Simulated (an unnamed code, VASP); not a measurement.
One calculation of TlCl, two programs

```
Tl Cl
1.0
     3.83400    0.00000    0.00000
     0.00000    3.83400    0.00000
     0.00000    0.00000    3.83400
Tl Cl
1 1
Cartesian
  -0.0386 0.0328 0.0562
  1.9071 1.9440 1.9031
```

Change from the starting cell: atoms moved at random, drawn with an rms of 0.05 Å.

Alike in both runs: task single point; functional PBE; k mesh 7 × 7 × 7; occupations fermi-dirac, width 0.05 eV; no spin polarisation.

```csv
,VASP,unnamed code
version,VASP 6.6.1,unnamed code
potentials or method,"VASP PAW PBE potentials, release 64 (Tl_d, Cl)",unnamed-code PAW
plane-wave cutoff (eV),520,420
valence electrons in the cell,20,20
```

```csv
,VASP,unnamed code,unnamed code less VASP
gap on the k mesh at the Fermi level (eV),2.54,2.54,-0.005
least direct gap on the mesh (eV),2.55,2.54,-0.005
pressure (GPa),1.2,1.3,+0.08
rms of the force components (eV/Å),0.012,0.012,-0.0001
```

Atom by atom the forces differ by 0.000 eV/Å (rms over components). With one functional, cell and mesh, what is left measures potentials, basis and numerics.

Caveats: spin-orbit coupling is left out, which as a rule narrows the gap of such compounds by several tenths of an eV; an odd mesh through Γ misses points on the zone boundary, where band edges often lie (VASP); odd divisions of the mesh miss points on the zone boundary, where band edges often lie, so the gap on the mesh can be too wide (unnamed code).

How long it took:

|  | VASP | unnamed code |
| --- | --- | --- |
| wall time | not given | 23 s |
| run on | 1 core | 1 thread |
| processor | AMD EPYC 9R45 (Zen 5) | Intel Xeon at 2.3 GHz |
| launch command | `mpirun -np 1 vasp_std > vasp.out` | `dft run input.yaml --threads 1 --pin off --max-ram 3584MiB --backend cpu --events-out ev --progress --plain --runs-dir out` |

Each run was timed once on a shared host, so it is rough. A time includes anything else that the run computed. The unnamed code was a development build.
